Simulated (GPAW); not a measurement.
Runs of GPAW 26.7.0 on MoS2. The structure is hexagonal, space group P6_3/mmc (No. 194). Conventional cell: a = 3.169 Å, b = 3.169 Å, c = 12.324 Å, α = 90.00°, β = 90.00°, γ = 120.00°. Mo (site symmetry -6m2) has 6 S at 2.41 Å as nearest neighbours. Around S (site symmetry 3m) lie 3 Mo at 2.41 Å. 

| task | level | potentials or basis | U | cell | optimizer | fmax | max steps | data set | band path | gap on the mesh (eV) | pressure (GPa) | largest force (eV/Å) |
| --- | --- | --- | --- | --- | --- | --- | --- | --- | --- | --- | --- | --- |
| relaxation of cell and atoms | BP86+D3(BJ) | PAW data sets generated in the run's folder for this functional, pw | - | relaxed | BFGS | 0.05 eV/Å | 100 | - | - | 0.46 | -0.4 | 0.05 |
| band structure | PBE | JTH PAW 2.0, PBE, pw | - | as given | - | - | - | Mo jth, S jth | GMKGALHA,LM,KH | 0.89 | 1.7 | 0.10 |
| relaxation of cell and atoms | PBEsol+D3 | PAW data sets generated in the run's folder for this functional, pw | - | relaxed to -1 GPa | BFGS | 0.02 eV/Å | 60 | - | - | (a) | -1.0 | 0.01 |
| band structure | PBE+U | GPAW PAW data sets (gpaw-data 1.2.1), pw | Mo d U = 3.5 eV | as given | - | - | - | - | GMKGALHA,LM,KH | 0.96 | (b) | 0.01 |

Alike in all rows: no spin polarisation; k mesh 6 × 6 × 2; cutoff (eV) 600; smearing fermi-dirac 0.05 eV; the mesh is coarse, so values aren't converged.

Question: Fill in the values left out.

Answer: (a) 0.76; (b) 2.5.

Caveats: the real-space grid changes only in steps as the cell moves (some runs); this functional lacks dispersion, which binds the layers, so the pressure and a relaxed spacing across them are unreliable (some runs); the program truncates these outside data sets (some runs).

A k mesh can miss the band edges, and the runs leave out spin-orbit coupling on Mo.

Wall time of the runs with 6 atoms in the input: PBE+U band structure, 3.9 min; PBE band structure, 4.2 min; BP86+D3(BJ) cell relaxation, 9.2 min; PBEsol+D3 cell relaxation, 9.9 min. They ran on one thread of Arm Neoverse V1. Each time covers all that its run computed. The hosts were shared, so the times are rough.
